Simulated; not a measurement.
Structure: HgI2 (started from an entry of an open crystallographic database), at its r2SCAN+rVV10 minimum. It is orthorhombic, Cmc2_1 (No. 36); conventional cell a = 4.594 Å, b = 7.444 Å, c = 13.772 Å, 39.24 Å³ an atom. Hg is surrounded by 2 I at 2.66 Å; I is surrounded by 1 Hg at 2.66 Å.

```cif
data_structure
_symmetry_space_group_name_H-M 'Cmc2_1'
_symmetry_Int_Tables_number 36
_cell_length_a 4.5937
_cell_length_b 7.4436
_cell_length_c 13.7723
_cell_angle_alpha 90.000
_cell_angle_beta 90.000
_cell_angle_gamma 90.000
_cell_volume 470.93
loop_
_atom_site_label
_atom_site_type_symbol
_atom_site_symmetry_multiplicity
_atom_site_Wyckoff_symbol
_atom_site_fract_x
_atom_site_fract_y
_atom_site_fract_z
_atom_site_occupancy
Hg1 Hg 4 a 0.50000 0.84714 0.00399 1
I1 I 4 a 0.50000 0.58844 0.13747 1
I2 I 4 a 0.50000 0.10504 0.87034 1
```

4 runs of a plane-wave code on this cell differ in the functional (and in the settings that go with it). Levels are in eV from each run's valence top; v1 is the last filled band, c1 the first empty one.

Run A, mean stress +1.1 GPa (compression positive):

| point | v2 | v1 | c1 | c2 |
| --- | --- | --- | --- | --- |
| Γ | -0.12 | -0.06 | 3.18 | 4.40 |
| Y | -0.28 | -0.27 | 2.96 | 3.27 |
| C₀ | -0.88 | -0.08 | 3.40 | 3.77 |

Run B, mean stress +0.9 GPa (compression positive):

| point | v2 | v1 | c1 | c2 |
| --- | --- | --- | --- | --- |
| Γ | -0.13 | -0.05 | 3.64 | 4.89 |
| Y | -0.31 | -0.28 | 3.41 | 3.73 |
| C₀ | -0.91 | -0.09 | 3.87 | 4.25 |

Run C, mean stress +0.9 GPa (compression positive):

| point | v2 | v1 | c1 | c2 |
| --- | --- | --- | --- | --- |
| Γ | -0.12 | -0.05 | 2.97 | 4.17 |
| Y | -0.30 | -0.27 | 2.72 | 3.03 |
| C₀ | -0.89 | -0.08 | 3.16 | 3.53 |

Run D, mean stress -1.7 GPa (compression positive):

| point | v2 | v1 | c1 | c2 |
| --- | --- | --- | --- | --- |
| Γ | -0.11 | -0.09 | 1.83 | 3.03 |
| Y | -0.25 | -0.20 | 1.69 | 1.98 |
| C₀ | -0.81 | -0.06 | 2.11 | 2.45 |

**Question.** Match the runs to LDA, HSE06, DDH-PBE0, PBE0.

**Answer.** A is DDH-PBE0, B is PBE0, C is HSE06, D is LDA. In order of the gap: LDA 1.69, HSE06 2.72, DDH-PBE0 2.96, PBE0 3.41 eV.

No spin polarisation and no zero-point or thermal motion.

Spin-orbit coupling is left out; in compounds of Pb, Bi, Tl or Hg it can lower a gap by up to about 1 eV, split its edges or invert the bands.

The program warns that its thresholds are loose for a hybrid's stress.

The meshes of the hybrids are coarse, so their gaps aren't converged to the digits shown.

Time and hardware: 5 of the runs behind this (inputs of 6 atoms) needed 20 s to 5.9 min of wall time each (median 68 s), on 2 threads (processor not recorded). Of these: LDA single point, 20 s; PBE band structure, 42 s; r2SCAN+rVV10 relaxation, 4.6 min. Launch command: `dft run input.yaml --threads 2 --pin off --max-ram 29491MiB --backend cpu --events-out ev --progress --plain --runs-dir out`. The times give a sense of scale, and aren't a controlled comparison. The program was a development build.
